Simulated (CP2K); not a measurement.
Crystal: CuPd (Skaergaardite).

```
Pd Cu
1.0
     2.98800    0.00000    0.00000
     0.00000    2.98800    0.00000
     0.00000    0.00000    2.98800
Pd Cu
1 1
Direct
  0.50000 0.50000 0.50000
  0.00000 0.00000 0.00000
```

Base run:

```yaml
Program: CP2K 2026.2
Functional: revPBE
Dispersion: D3(BJ)
Potentials_or_basis: POTENTIAL_UZH Pd GTH-PBE-q18, Cu GTH-PBE-q11; TZVP-MOLOPT-PBE-GTH basis
Density_cutoff: 6803 eV
k_mesh: 9 × 9 × 9
Occupations: fermi-dirac, width 0.05 eV
Spin: no spin polarisation
```

Its results: band gap on the k mesh none (metal or under the smearing width); pressure -5.9 GPa.

**Question.** The run is repeated on the same cell with these changes: dispersion from D3(BJ) to D4. What comes out?

**Answer.** Band gap on the k mesh none (metal or under the smearing width); pressure -1.0 GPa.

Caveats: the potentials were made for another functional, which shifts forces and pressure; the basis of atomic orbitals isn't converged, which shifts pressures, moduli and gaps; pairwise dispersion overbinds metals, which lowers pressure and volume.

Wall-clock times with 2 atoms in the input: revPBE+D4 single point, 2 min; revPBE+D3(BJ) single point, 2.1 min. They ran on one thread of Arm Neoverse V2. Launch command: `OMP_NUM_THREADS=1 cp2k.psmp -i cupd_scf.inp -o cupd_scf.out`. Each time covers all that its run computed. The hosts were shared with other jobs, which can slow a run.
